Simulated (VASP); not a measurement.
# CdF₂: X-ray absorption at a core edge

CdF₂, Fm-3m (no. 225), 24 atoms in the cell. PBE, X-ray absorption, supercell core hole; PAW potentials F_GW, Cd_GW (PBE set).

Element with the hole: F; Shell: 1s; Electrons taken from the shell: 1; Excited electron: added to the valence; Approximation: final; Cell repeated: 2 × 2 × 2; k-point spacing (1/Å): 0.2.

## Input

INCAR:
```
SYSTEM = CdF2
GGA      = PE             ! functional
PREC     = Normal         ! precision mode
ENCUT    = 600            ! plane-wave cutoff, eV
EDIFF    = 1E-5           ! SCF threshold, eV
LREAL    = Auto         
LASPH    = .True.         ! aspherical terms in the spheres
ALGO     = Normal         ! electronic algorithm
NELM     = 120            ! most SCF steps
LWAVE    = .False.        ! write WAVECAR
LCHARG   = .False.        ! write CHGCAR
ISMEAR   = 0              ! smearing method
SIGMA    = 0.1            ! smearing width, eV
ICORELEVEL= 2            
CLNT     = 1            
CLN      = 1            
CLL      = 0            
CLZ      = 1            
CH_LSPEC = .True.       
CH_SIGMA = 0.3          
CH_NEDOS = 2000         
CH_AMPLIFICATION= 240.0        
NBANDS   = 424            ! bands
```

KPOINTS:
```
Automatic mesh
0
Gamma
  6 6 6
  0 0 0
```

POSCAR:
```
CdF2
1.0
    0.0000000000      5.3880000000      5.3880000000
    5.3880000000      0.0000000000      5.3880000000
    5.3880000000      5.3880000000      0.0000000000
F F Cd
1 15 8
Direct
    0.3750000000      0.3750000000      0.3750000000
    0.3750000000      0.3750000000      0.8750000000
    0.3750000000      0.8750000000      0.3750000000
    0.3750000000      0.8750000000      0.8750000000
    0.8750000000      0.3750000000      0.3750000000
    0.8750000000      0.3750000000      0.8750000000
    0.8750000000      0.8750000000      0.3750000000
    0.8750000000      0.8750000000      0.8750000000
    0.1250000000      0.1250000000      0.1250000000
    0.1250000000      0.1250000000      0.6250000000
    0.1250000000      0.6250000000      0.1250000000
    0.1250000000      0.6250000000      0.6250000000
    0.6250000000      0.1250000000      0.1250000000
    0.6250000000      0.1250000000      0.6250000000
    0.6250000000      0.6250000000      0.1250000000
    0.6250000000      0.6250000000      0.6250000000
    0.0000000000      0.0000000000      0.0000000000
    0.0000000000      0.0000000000      0.5000000000
    0.0000000000      0.5000000000      0.0000000000
    0.0000000000      0.5000000000      0.5000000000
    0.5000000000      0.0000000000      0.0000000000
    0.5000000000      0.0000000000      0.5000000000
    0.5000000000      0.5000000000      0.0000000000
    0.5000000000      0.5000000000      0.5000000000
```

Commands:
```
cat potpaw_PBE.64/F_GW/POTCAR potpaw_PBE.64/F_GW/POTCAR potpaw_PBE.64/Cd_GW/POTCAR > POTCAR
mpirun -np 4 vasp_std > vasp.out
```

## Result

- Onset on the program's own scale (eV): 669.7
- Main peak above the onset (eV): 7.3

Peaks of the broadened spectrum:

| Above the onset (eV) | Height relative to the largest peak |
|---|---|
| 1.2 | 0.81 |
| 4.1 | 0.66 |
| 7.3 | 1.00 |
| 16.2 | 0.83 |

Spectrum, largest value 1:

| Energy from the onset (eV) | Intensity |
|---|---|
| -3 | 0.00 |
| -2 | 0.02 |
| -1 | 0.10 |
| 0 | 0.39 |
| 1 | 0.80 |
| 2 | 0.52 |
| 3 | 0.30 |
| 4 | 0.66 |
| 5 | 0.42 |
| 6 | 0.45 |
| 7 | 0.94 |
| 8 | 0.82 |
| 9 | 0.32 |
| 10 | 0.17 |
| 11 | 0.14 |
| 12 | 0.24 |
| 13 | 0.44 |
| 14 | 0.54 |
| 15 | 0.74 |
| 16 | 0.83 |
| 17 | 0.75 |
| 18 | 0.54 |
| 19 | 0.30 |
| 20 | 0.23 |

The onset is where the spectrum, broadened by 0.6 eV, first reaches half the height of its first peak; its absolute energy rests on the level of a frozen core, so only differences between like runs count.

VASP 6.6.1 took 588 s on 4 cores (Intel Xeon 6975P-C (Granite Rapids)), a shared host.
